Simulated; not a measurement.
# CaS: what the functional changes

Aim: hold the geometry of CaS and change the functional (LDA, PBEsol, r²SCAN), with LAPW and PAW, to see how pressure and electronic structure move.

The COD entry's cell or inner coordinates are ideal or old and differ from later refinements, so a difference from it is no clean test against experiment.

Method: DFT, scalar-relativistic, functionals as named in each step.

1 further run of the same task is left out (it didn't finish). Runs told in other sessions of the task aren't counted.

## (1) The structure to begin with

The structure is cubic, space group Fm-3m (No. 225). Conventional cell: a = 5.686 Å, b = 5.686 Å, c = 5.686 Å, α = 90.00°, β = 90.00°, γ = 90.00°. Around Ca (site symmetry m-3m) lie 6 S at 2.84 Å. S (site symmetry m-3m) has 6 Ca at 2.84 Å in its first shell of neighbours.

Coordinates:

```xyz
2
Lattice="0.0000 2.8430 2.8430 2.8430 0.0000 2.8430 2.8430 2.8430 0.0000" Properties=species:S:1:pos:R:3 pbc="T T T"
Ca    0.0000    0.0000    0.0000
S     2.8430    2.8430    2.8430
```

Atoms are numbered in the order of the input: Ca1, S2.

## (2) LDA, LAPW

input.yaml reads:

```yaml
crystal:
  lattice:
    - [0.0, 2.843, 2.843]
    - [2.843, 0.0, 2.843]
    - [2.843, 2.843, 0.0]
  atoms:
    - { symbol: Ca, position: [0.0, 0.0, 0.0] }
    - { symbol: S, position: [0.5, 0.5, 0.5] }
kpoints:
  mp_grid: { grid: [7, 7, 7] }
  band_path:
    path:
      - [0.0, 0.0, 0.0]
      - [0.5, 0.0, 0.5]
      - [0.625, 0.25, 0.625]
      - [0.375, 0.375, 0.75]
      - [0.0, 0.0, 0.0]
      - [0.5, 0.5, 0.5]
      - [0.5, 0.25, 0.75]
      - [0.5, 0.0, 0.5]
    npoints: 5
scf:
  occupations: { method: fermi_dirac, width: 0.01 }
hamiltonian:
  xc: lda
  pseudopotentials: { kind: all_electron, lapw: { basis_error: 0.00025 } }
output:
  forces: true
  stress: true
  eigenvalues: true
```

On the command line:

```bash
dft run input.yaml --threads 1 --pin off --max-ram 2048MiB --backend cpu --events-out ev --progress --plain --runs-dir out
```

Log (excerpt; [...] marks lines left out):

```text
LAPW: plane waves up to 7.146 Å⁻¹, error target 2.5e-4 eV per atom; small_component_spin mean_spin; S in spheres of 1.359 Å, 14 of its electrons in bands, Dirac shells []; Ca in spheres of 1.484 Å, 16 of its electrons in bands, Dirac shells []
[...]
Pseudopotentials: kind: all_electron
Pseudopotential: Ca, LAPW, valence charge 16, Koelling and Harmon's equation, gaussian nucleus
Pseudopotential: S, LAPW, valence charge 14, Koelling and Harmon's equation, gaussian nucleus
Functional definition: SPW92
[...]
Crystal: 2 atoms, lattice volume = 45.958 Å³
Basis set: ecut = 194.53946169555826 eV, 283 PW (Γ), exchange–correlation at level 2
Bands: 19, of which v1, the nominal top of the filled ones, is band 15 counted from 1 (14 counted from 0)
Symmetry: 48 space group operations
Space group: Fm-3m (ITA 225), of the structure as read, at distance tolerance 3.6e-5 Å
k-points: 20 of 343
[...]
SCF iter   1: F=—  HF=-29305.316214 eV  |F-HF|=—  |Δ(HF+E_count)|=         —  Δρ=2.89e-2  dr2=7.41e-1  ethr=2.47e-3  ⟨swp⟩=2.0  Hψ=2397  notcnv=0
[...]
the basis was enlarged: its passes take 47.3 KiB over the memory plan, 1 of 1 planned eigensolver slots
[...]
SCF iter   7: F=-29305.061253 eV  HF=-29305.061253 eV  |F-HF|=1.20e-9  |Δ(HF+E_count)|=   1.65e-7  Δρ=1.96e-6  dr2=1.78e-9  ethr=2.25e-9  ⟨swp⟩=2.0  Hψ=1160  notcnv=0
[...]
NSCF: frozen V_eff on 36 k-points
SCF converged after 7 iterations
Free energy (F): -29305.061253 eV
[...]
E sigma→0 (E₀):  -29305.061253 eV
Fermi energy:    7.524591 eV
[...]
--- Forces (eV/Å), atoms counted from 1 ---
  atom   1  Ca    -0.00000000    -0.00000000     0.00000000
  atom   2  S      0.00000000    -0.00000000    -0.00000000
[...]
--- Stress (GPa, compression-positive) ---
       -3.838939       0.000000       0.000000
        0.000000      -3.838939      -0.000000
        0.000000      -0.000000      -3.838939
  P = ⅓ Tr σ = -3.8389 GPa (-38.389 kbar)
--- Band table (eV; the first three rows and the last of 20) ---
  k-point 0: bands = ["-319.8315", "-319.8315", "-319.8315", "-196.1138", "-141.8035", "-141.8035", "-141.8035", "-32.3862", "-13.6064", "-13.6064", "-13.6064", "-4.8934", "6.4249", "6.4249", "6.4249", "10.3286", "10.3907", "10.3907", "10.3907"]
[...]
```

It took 6.6 s on 1 thread of Arm Neoverse V1, shared host; peak memory 0.26 GiB.

Result: pressure -3.84 GPa; gap 2.14 eV, indirect from Γ to X.

## (3) LDA, PAW

Edit input.yaml of step 2 so:

```diff
@@ -25,3 +25,3 @@
   xc: lda
-  pseudopotentials: { kind: all_electron, lapw: { basis_error: 0.00025 } }
+  pseudopotentials: { kind: paw }
 output:
@@ -30 +30,6 @@
   eigenvalues: true
+  efg: { contact_densities: true }
+  write_density: true
+  write_potential: true
+  elf: true
+  volumetric_format: npy
```

On the command line:

```bash
dft run input.yaml --threads 1 --pin off --max-ram 2048MiB --backend cpu --events-out ev --progress --plain --runs-dir out
```

Log (excerpt; [...] marks lines left out):

```text
[...]
Pseudopotentials: kind: paw
Pseudopotential: Ca, paw, valence charge 10, recommended cutoff 420 eV (normal)
Pseudopotential: S, paw, valence charge 6, recommended cutoff 420 eV (normal)
[... 1 set-up line as earlier in the session ...]
[...]
Crystal: 2 atoms, lattice volume = 45.958 Å³
Basis set: ecut = 420 eV, 893 PW (Γ)
Bands: 12, of which v1, the nominal top of the filled ones, is band 8 counted from 1 (7 counted from 0)
[... 2 set-up lines as earlier in the session ...]
k-points: 20 of 343
[...]
SCF iter   1: F=—  HF=-2646.668476 eV  |F-HF|=—  |Δ(HF+E_count)|=         —  Δρ=5.77e-3  dr2=1.56e-2  ethr=1.77e-3  ⟨swp⟩=6.8  Hψ=1682  notcnv=0
[...]
SCF iter   6: F=-2646.663537 eV  HF=-2646.663537 eV  |F-HF|=1.59e-9  |Δ(HF+E_count)|=   1.02e-8  Δρ=2.45e-6  dr2=2.34e-9  ethr=3.06e-10  ⟨swp⟩=5.5  Hψ=1283  notcnv=0
[...]
Fermi energy:    6.888929 eV
[...]
--- Forces (eV/Å), atoms counted from 1 ---
  atom   1  Ca    -0.00000000    -0.00000000    -0.00000000
  atom   2  S      0.00000000    -0.00000000    -0.00000000
[...]
--- Stress (GPa, compression-positive) ---
       -3.838576       0.000000       0.000000
       -0.000000      -3.838576       0.000000
        0.000000      -0.000000      -3.838576
  P = ⅓ Tr σ = -3.8386 GPa (-38.386 kbar)
--- PAW observables at the nuclei: V_zz in 10²¹ V/m², potentials from the cell's mean, atoms counted from 1 ---
  atom   1  Ca V_zz =    +0.000000   η = 0.0000   by run symmetry: forbidden
            electrostatic potential = -2213.735784 V   contact ρ = 40968.047204 e/Å³
  atom   2  S  V_zz =    +0.000000   η = 0.0000   by run symmetry: forbidden
            electrostatic potential = -1633.708948 V   contact ρ = 19601.008532 e/Å³
--- Band table (eV; the first three rows and the last of 20) ---
  k-point 0: bands = ["-33.0298", "-14.2534", "-14.2534", "-14.2534", "-5.5301", "5.7891", "5.7891", "5.7891", "9.6918", "9.7543", "9.7543", "9.7543"]
[...]
```

Wall time 3.1 s (1 thread of Arm Neoverse V1, shared host); peak memory 0.3 GiB.

Result: pressure -3.84 GPa; gap 2.14 eV, indirect from Γ to X.

## (4) PBEsol, LAPW

Edit input.yaml of step 3 so:

```diff
@@ -24,4 +24,4 @@
 hamiltonian:
-  xc: lda
-  pseudopotentials: { kind: paw }
+  xc: pbesol
+  pseudopotentials: { kind: all_electron, lapw: { basis_error: 0.00025 } }
 output:
@@ -30,6 +30 @@
   eigenvalues: true
-  efg: { contact_densities: true }
-  write_density: true
-  write_potential: true
-  elf: true
-  volumetric_format: npy
```

On the command line:

```bash
dft run input.yaml --threads 1 --pin off --max-ram 2048MiB --backend cpu --events-out ev --progress --plain --runs-dir out
```

Log (excerpt; [...] marks lines left out):

```text
LAPW: plane waves up to 7.153 Å⁻¹, error target 2.5e-4 eV per atom; small_component_spin mean_spin; S in spheres of 1.357 Å, 14 of its electrons in bands, Dirac shells []; Ca in spheres of 1.486 Å, 16 of its electrons in bands, Dirac shells []
[...]
[... 3 set-up lines as earlier in the session ...]
Functional definition: PBEsol
[...]
Crystal: 2 atoms, lattice volume = 45.958 Å³
Basis set: ecut = 194.93208537804026 eV, 283 PW (Γ), exchange–correlation at level 2
Bands: 19, of which v1, the nominal top of the filled ones, is band 15 counted from 1 (14 counted from 0)
[... 2 set-up lines as earlier in the session ...]
k-points: 20 of 343
[...]
SCF iter   7: F=-29341.293251 eV  HF=-29341.293251 eV  |F-HF|=3.71e-9  |Δ(HF+E_count)|=   3.01e-6  Δρ=2.54e-6  dr2=3.53e-9  ethr=7.59e-9  ⟨swp⟩=2.5  Hψ=1177  notcnv=0
[...]
NSCF: frozen V_eff on 36 k-points
SCF converged after 7 iterations
Free energy (F): -29341.293251 eV
[...]
E sigma→0 (E₀):  -29341.293251 eV
Fermi energy:    7.713489 eV
[...]
--- Forces (eV/Å), atoms counted from 1 ---
  atom   1  Ca    -0.00000000     0.00000000    -0.00000000
  atom   2  S      0.00000000    -0.00000000     0.00000000
[...]
--- Stress (GPa, compression-positive) ---
       -1.635215       0.000000      -0.000000
        0.000000      -1.635215       0.000000
       -0.000000       0.000000      -1.635215
  P = ⅓ Tr σ = -1.6352 GPa (-16.352 kbar)
--- Band table (eV; the first three rows and the last of 20) ---
  k-point 0: bands = ["-319.6380", "-319.6380", "-319.6380", "-196.5540", "-141.6018", "-141.6018", "-141.6018", "-32.4223", "-13.4820", "-13.4820", "-13.4820", "-4.7699", "6.5692", "6.5692", "6.5692", "10.5720", "10.6557", "10.6557", "10.6557"]
[...]
```

Run time: 6.5 s. Hardware: 1 thread of Arm Neoverse V1, shared host; peak memory 0.25 GiB.

Read from it: pressure -1.64 GPa; gap 2.23 eV, indirect from Γ to X.

## (5) PBEsol, PAW

Edit input.yaml of step 4 so:

```diff
@@ -25,3 +25,3 @@
   xc: pbesol
-  pseudopotentials: { kind: all_electron, lapw: { basis_error: 0.00025 } }
+  pseudopotentials: { kind: paw }
 output:
@@ -30 +30,2 @@
   eigenvalues: true
+  efg: { contact_densities: true }
```

On the command line:

```bash
dft run input.yaml --threads 1 --pin off --max-ram 2048MiB --backend cpu --events-out ev --progress --plain --runs-dir out
```

Log (excerpt; [...] marks lines left out):

```text
[...]
[... 4 set-up lines as earlier in the session ...]
[...]
Crystal: 2 atoms, lattice volume = 45.958 Å³
Basis set: ecut = 420 eV, 893 PW (Γ), exchange–correlation on 54×54×54 points (8 copies of the dense FFT grid, shifted against one another)
Bands: 12, of which v1, the nominal top of the filled ones, is band 8 counted from 1 (7 counted from 0)
[... 2 set-up lines as earlier in the session ...]
k-points: 20 of 343
[...]
SCF iter   1: F=—  HF=-2683.051348 eV  |F-HF|=—  |Δ(HF+E_count)|=         —  Δρ=4.18e-3  dr2=1.30e-2  ethr=1.77e-3  ⟨swp⟩=7.1  Hψ=1680  notcnv=0
[...]
Fermi energy:    7.079515 eV
[...]
--- Forces (eV/Å), atoms counted from 1 ---
  atom   1  Ca    -0.00000000    -0.00000000     0.00000000
  atom   2  S      0.00000000    -0.00000000    -0.00000000
[...]
--- Stress (GPa, compression-positive) ---
       -1.628559      -0.000000      -0.000000
        0.000000      -1.628559       0.000000
       -0.000000       0.000000      -1.628559
  P = ⅓ Tr σ = -1.6286 GPa (-16.286 kbar)
--- PAW observables at the nuclei: V_zz in 10²¹ V/m², potentials from the cell's mean, atoms counted from 1 ---
  atom   1  Ca V_zz =    +0.000000   η = 0.0000   by run symmetry: forbidden
            electrostatic potential = -2213.645428 V   contact ρ = 41138.283804 e/Å³
  atom   2  S  V_zz =    +0.000000   η = 0.0000   by run symmetry: forbidden
            electrostatic potential = -1633.399900 V   contact ρ = 19697.289369 e/Å³
--- Band table (eV; the first three rows and the last of 20) ---
  k-point 0: bands = ["-33.0552", "-14.1187", "-14.1187", "-14.1187", "-5.4040", "5.9354", "5.9354", "5.9354", "9.9383", "10.0213", "10.0213", "10.0213"]
[...]
```

Run time: 2.6 s. Hardware: 1 thread of Arm Neoverse V1, shared host; peak memory 0.3 GiB.

In short: pressure -1.63 GPa; gap 2.23 eV, indirect from Γ to X.

## (6) r²SCAN, LAPW

Edit input.yaml of step 5 so:

```diff
@@ -24,4 +24,4 @@
 hamiltonian:
-  xc: pbesol
-  pseudopotentials: { kind: paw }
+  xc: r2scan
+  pseudopotentials: { kind: all_electron, lapw: { basis_error: 0.00025 } }
 output:
@@ -30,2 +30 @@
   eigenvalues: true
-  efg: { contact_densities: true }
```

On the command line:

```bash
dft run input.yaml --threads 1 --pin off --max-ram 2048MiB --backend cpu --events-out ev --progress --plain --runs-dir out
```

Log (excerpt; [...] marks lines left out):

```text
LAPW: plane waves up to 7.156 Å⁻¹, error target 2.5e-4 eV per atom; small_component_spin mean_spin; S in spheres of 1.355 Å, 14 of its electrons in bands, Dirac shells []; Ca in spheres of 1.488 Å, 16 of its electrons in bands, Dirac shells []
[...]
[... 3 set-up lines as earlier in the session ...]
Functional definition: r2SCAN
[...]
Crystal: 2 atoms, lattice volume = 45.958 Å³
Basis set: ecut = 195.09654091156986 eV, 283 PW (Γ), exchange–correlation at level 3
Bands: 19, of which v1, the nominal top of the filled ones, is band 15 counted from 1 (14 counted from 0)
[... 2 set-up lines as earlier in the session ...]
k-points: 20 of 343
[...]
the run goes on from the SCF that solved its state again
NSCF: frozen V_eff on 36 k-points
SCF converged after 8 iterations
Free energy (F): -29391.297492 eV
[...]
E sigma→0 (E₀):  -29391.297492 eV
Fermi energy:    7.832904 eV
[...]
--- Forces (eV/Å), atoms counted from 1 ---
  atom   1  Ca     0.00000000     0.00000000     0.00000000
  atom   2  S      0.00000000    -0.00000000    -0.00000000
[...]
--- Stress (GPa, compression-positive) ---
        0.315727       0.000000       0.000000
        0.000000       0.315727       0.000000
        0.000000       0.000000       0.315727
  P = ⅓ Tr σ = 0.3157 GPa (3.157 kbar)
--- Band table (eV; the first three rows and the last of 20) ---
  k-point 0: bands = ["-324.2271", "-324.2271", "-324.2271", "-201.5179", "-144.2039", "-144.2039", "-144.2039", "-34.3298", "-14.4170", "-14.4170", "-14.4170", "-5.4021", "6.4063", "6.4063", "6.4063", "11.0681", "11.0681", "11.0681", "11.3656"]
[...]
```

Wall time 14 s (1 thread of Arm Neoverse V1, shared host); peak memory 0.33 GiB.

Result: pressure 0.32 GPa; gap 2.79 eV, indirect from Γ to X.

## (7) r²SCAN, PAW

Edit input.yaml of step 6 so:

```diff
@@ -25,3 +25,3 @@
   xc: r2scan
-  pseudopotentials: { kind: all_electron, lapw: { basis_error: 0.00025 } }
+  pseudopotentials: { kind: paw }
 output:
@@ -30 +30,2 @@
   eigenvalues: true
+  efg: { contact_densities: true }
```

On the command line:

```bash
dft run input.yaml --threads 1 --pin off --max-ram 2048MiB --backend cpu --events-out ev --progress --plain --runs-dir out
```

Log (excerpt; [...] marks lines left out):

```text
[...]
[... 1 set-up line as earlier in the session ...]
Pseudopotential: Ca, paw, valence charge 10, recommended cutoff 500 eV (meta_gga)
Pseudopotential: S, paw, valence charge 6, recommended cutoff 500 eV (meta_gga)
[... 1 set-up line as earlier in the session ...]
[...]
Crystal: 2 atoms, lattice volume = 45.958 Å³
Basis set: ecut = 500 eV, 1211 PW (Γ), exchange–correlation on 120×120×120 points (64 copies of the dense FFT grid, shifted against one another)
Bands: 12, of which v1, the nominal top of the filled ones, is band 8 counted from 1 (7 counted from 0)
[... 2 set-up lines as earlier in the session ...]
k-points: 20 of 343
[...]
SCF iter   1: F=—  HF=-2732.365255 eV  |F-HF|=—  |Δ(HF+E_count)|=         —  Δρ=5.29e-3  dr2=1.11e-2  dr2_τ=8.27e-3  ethr=1.77e-3  ⟨swp⟩=7.2  Hψ=1783  notcnv=0
[...]
Fermi energy:    7.202699 eV
[...]
--- Forces (eV/Å), atoms counted from 1 ---
  atom   1  Ca    -0.00000000     0.00000000     0.00000000
  atom   2  S      0.00000000     0.00000000     0.00000000
[...]
--- Stress (GPa, compression-positive) ---
        0.319209       0.000000       0.000000
        0.000000       0.319209      -0.000000
        0.000000      -0.000000       0.319209
  P = ⅓ Tr σ = 0.3192 GPa (3.192 kbar)
--- PAW observables at the nuclei: V_zz in 10²¹ V/m², potentials from the cell's mean, atoms counted from 1 ---
  atom   1  Ca V_zz =    -0.000000   η = 0.0000   by run symmetry: forbidden
            electrostatic potential = -2213.147802 V   contact ρ = 41203.805382 e/Å³
  atom   2  S  V_zz =    -0.000000   η = 0.0000   by run symmetry: forbidden
            electrostatic potential = -1633.283475 V   contact ρ = 19734.103836 e/Å³
--- Band table (eV; the first three rows and the last of 20) ---
  k-point 0: bands = ["-34.9389", "-15.0364", "-15.0364", "-15.0364", "-6.0306", "5.7773", "5.7773", "5.7773", "10.4371", "10.4371", "10.4371", "10.7371"]
[...]
```

It took 4.8 s on 1 thread of Arm Neoverse V1, shared host; peak memory 0.4 GiB.

In short: pressure 0.32 GPa; gap 2.79 eV, indirect from Γ to X.

## (8) Comparison

| run | pressure (GPa) | gap (eV) | SCF cycles, by the record's count | time |
| --- | --- | --- | --- | --- |
| LDA, LAPW | -3.84 | 2.14 | 7 | 6.6 s |
| LDA, PAW | -3.84 | 2.14 | 6 | 3.1 s |
| PBEsol, LAPW | -1.64 | 2.23 | 7 | 6.5 s |
| PBEsol, PAW | -1.63 | 2.23 | 6 | 2.6 s |
| r²SCAN, LAPW | 0.32 | 2.79 | 8 | 14 s |
| r²SCAN, PAW | 0.32 | 2.79 | 6 | 4.8 s |

Highest filled and lowest empty level at the labelled points (eV from each run's valence-band top):

| point | LDA top | LDA bottom | PBEsol top | PBEsol bottom | r²SCAN top | r²SCAN bottom |
| --- | --- | --- | --- | --- | --- | --- |
| Γ | 0.00 | 3.90 | 0.00 | 4.00 | 0.00 | 4.66 |
| X | -0.82 | 2.14 | -0.82 | 2.23 | -0.83 | 2.79 |
| U | -1.05 | 3.48 | -1.04 | 3.58 | -1.04 | 4.16 |
| K | -1.05 | 3.48 | -1.04 | 3.58 | -1.04 | 4.16 |
| Γ | 0.00 | 3.90 | 0.00 | 4.00 | 0.00 | 4.66 |
| L | -1.20 | 5.02 | -1.18 | 5.05 | -1.16 | 5.79 |
| W | -1.60 | 4.65 | -1.58 | 4.75 | -1.56 | 5.35 |
| X | -0.82 | 2.14 | -0.82 | 2.23 | -0.83 | 2.79 |

## (9) Results

```
               quantity      value
   pressure, LDA (LAPW)  -3.84 GPa
pressure, PBEsol (LAPW)  -1.64 GPa
pressure, r²SCAN (LAPW)   0.32 GPa
               gap, LDA    2.14 eV
            gap, PBEsol    2.23 eV
            gap, r²SCAN    2.79 eV
```

**Reading.** LAPW pressures run LDA (-3.8 GPa) < PBEsol (-1.6 GPa) < r²SCAN (0.3 GPa); a lower pressure means a smaller equilibrium volume. Gaps: LDA 2.14, PBEsol 2.23, r²SCAN 2.79 eV. These are Kohn-Sham gaps; semilocal ones mostly lie below the measured gap. Over the pairs set side by side here (LDA, PBEsol, r²SCAN), PAW stays within 0.01 GPa of LAPW.
